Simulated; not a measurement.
Crystal: YbB6.

```xyz
7
Lattice="4.1444 0.0000 0.0000 0.0000 4.1444 0.0000 0.0000 0.0000 4.1444" Properties=species:S:1:pos:R:3 pbc="T T T"
Yb    0.0000    0.0000    0.0000
B     2.0722    2.0722    3.2865
B     2.0722    2.0722    0.8579
B     2.0722    3.2865    2.0722
B     3.2865    2.0722    2.0722
B     2.0722    0.8579    2.0722
B     0.8579    2.0722    2.0722
```

Base run:

* Program: an electronic-structure code
* Functional: PBEsol
* Potentials or basis: built-in PAW
* Cutoff: 420 eV
* Density cutoff: 1680 eV
* k mesh: 5 × 5 × 5
* Occupations: fermi-dirac, width 0.05 eV
* Spin: collinear spin, ferromagnetic start
* Starting moments: [1.0, 0.0, 0.0, 0.0, 0.0, 0.0, 0.0] μB

Its results: band gap on the k mesh none (metal or under the smearing width); pressure -2.9 GPa; net moment 0.00 μB per cell; largest force 1.609 eV/Å.

Question: After a change of settings the same cell gave: band gap on the k mesh none (metal or under the smearing width); pressure -7.4 GPa; net moment 0.00 μB per cell; largest force 1.397 eV/Å. Which change was it?
A. functional from PBEsol to r2SCAN; cutoff from 420 eV to 500 eV; density cutoff from 1680 eV to 2000 eV
B. functional from PBEsol to r2SCAN; cutoff from 420 eV to 500 eV; density cutoff from 1680 eV to 2000 eV; k mesh from 5 × 5 × 5 to 6 × 6 × 6
C. k mesh from 5 × 5 × 5 to 7 × 7 × 7
D. functional from PBEsol to LDA

Answer: D.

LDA binds more tightly than PBEsol, so the same cell stands under less pressure.

Caveats: spin-orbit coupling is left out, which moves the levels of the heavy elements; without U or exact exchange the f levels are misplaced, which can shift volumes; the PAW data sets come from PBE, with cores solved anew for the run's functional, which leaves a small shift of forces and pressure; forces of over 1 eV/Å show positions far from the minimum, so gaps and moduli don't describe the material at rest.

Not every run made on this cell is shown here.

Timing: 10 timed runs behind this (inputs of 7 atoms) took 2.6 to 13 s of wall time each (median 6.9 s), on 4 threads of various Arm Neoverse and Intel Xeon processors. Among them: LDA band structure (3 runs), 3.9 to 7.2 s each; PBEsol band structure (3 runs), 2.6 to 8.7 s each; r2SCAN band structure (3 runs), 7.2 to 13 s each. Launch command: `dft run input.yaml --threads 4 --pin off --max-ram 11264MiB --backend cpu --events-out ev --progress --plain --runs-dir out`. This isn't a like-for-like benchmark. The hosts were shared, and the program was a development build.
